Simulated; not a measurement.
**Magnetic orders of Ti₂Co**

Theory: DFT r2SCAN, scalar-relativistic, plane waves, PAW.

```
CELL_PARAMETERS angstrom
0.00000 3.36500 3.36500
3.36500 0.00000 3.36500
3.36500 3.36500 0.00000
ATOMIC_POSITIONS crystal
Ti 0.12500 0.12500 0.12500
Ti 0.62500 0.12500 0.12500
Ti 0.12500 0.12500 0.62500
Ti 0.12500 0.62500 0.12500
Co 0.50000 0.50000 0.50000
Co 0.75000 0.75000 0.75000
```

| Property | Result |
| --- | --- |
| plane-wave cutoff | 500 eV |
| Γ-centred k-mesh | 10×10×10 |
| occupation rule | Gaussian smearing, 0.1 eV |
| list of starting moments (μB, in atom order) | 0 0 0 0 3 3 |
| check for lower electronic states after the SCF | off |

All runs keep this geometry, which isn't relaxed for the lowest state (largest force there 0.000 eV/Å, pressure 24.0 GPa); relaxing each order would shift the differences by some 54 meV/atom, going by the pressures and a bulk modulus of about 150 GPa. Signs run over the atoms with starting moments. The large starts are 0 0 0 0 4.5 4.5 μB. The small starts are 0 0 0 0 0.5 0.5 μB. r2SCAN tends to overstate moments in metals, so a weak moment here may be absent in the real material. Site moments are spin moments in atom-centred spheres that scale with the neighbour distance. The states are those that the runs reached from these starts; a lower one can exist.

**Question.** Starts tried: no spin; ferromagnetic; large parallel starting moments; antiferromagnetic in the cell, signs +-; small parallel starting moments. Which state comes out lowest, and what are the moments?

**Answer.** The lowest state is ferromagnetic, reached from the start “ferromagnetic” and the start “large parallel starting moments” and the start “small parallel starting moments”, with site moments (μB) Ti +0.17 (×4), Co +1.44 (×2).

```
                                  start ends energy above lowest (meV/atom) site moments (μB) gap on mesh (eV) P (GPa)
                                no spin non-magnetic                            45.4                none over 0.05             metal     19.3
                          ferromagnetic ferromagnetic                            0.00  Ti +0.17 (×4), Co +1.44 (×2) metal     24.0
        large parallel starting moments ferromagnetic                            0.00  Ti +0.17 (×4), Co +1.44 (×2) metal     24.0
antiferromagnetic in the cell, signs +-  antiferromagnetic                            16.8            Co +1.42, Co -1.42             metal     22.7
        small parallel starting moments ferromagnetic                            0.00  Ti +0.17 (×4), Co +1.44 (×2) metal     24.0
```

Cost: 5 runs of about 6 core-minutes in all, on Oxide Virtual Turin-like Processor (Zen 5) (shared hosts).